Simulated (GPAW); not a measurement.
The system is Os.

```xyz
2
Lattice="2.7341 0.0000 0.0000 -1.3671 2.3678 0.0000 0.0000 0.0000 4.3197" Properties=species:S:1:pos:R:3 pbc="T T T"
Os    1.3671    0.7893    3.2398
Os    0.0000    1.5785    1.0799
```

```yaml
Program: GPAW 26.7.0
Task: relaxation of cell and atoms
Functional: M06-L
Potentials_or_basis: GPAW PAW data sets (gpaw-data 1.2.1)
Cutoff: 600 eV
Basis: pw
k_mesh: 8 × 8 × 5
Occupations: fermi-dirac, width 0.05 eV
Spin: no spin polarisation
```

At the start: pressure -8.6 GPa; volume 13.98 Å³/atom.

Problem. Where does the relaxation end?

Solution. Over 5 steps the energy falls by 7.2 meV/atom and the volume is 13.74 Å³/atom (-1.7 %); space group P6_3/mmc (No. 194, to 0.05 Å).

The path:
| step | energy change (eV) | largest force (eV/Å) | pressure (GPa) | volume (Å³) |
| --- | --- | --- | --- | --- |
| 1 | 0.0000 | 0.0001 | -8.60 | 27.96 |
| 2 | -0.0137 | 0.0000 | -0.51 | 27.52 |
| 3 | -0.0142 | 0.0000 | 0.18 | 27.48 |
| 4 | -0.0144 | 0.0000 | 0.14 | 27.48 |
| 5 | -0.0144 | 0.0000 | 0.02 | 27.49 |

Final structure:
```xyz
2
Lattice="2.7127 0.0000 0.0000 -1.3563 2.3492 0.0000 0.0000 0.0000 4.3132" Properties=species:S:1:pos:R:3 pbc="T T T"
Os    1.3563    0.7831    3.2349
Os    0.0000    1.5662    1.0783
```

Caveat: the real-space grid changes only in steps as the cell moves; the PAW data sets were made with another functional, which shifts forces and pressure a little.

Time and hardware: the M06-L cell relaxation behind this (2 atoms in its input) took 9.3 min (wall time) on one thread of Arm Neoverse V1. The host was shared with other jobs.
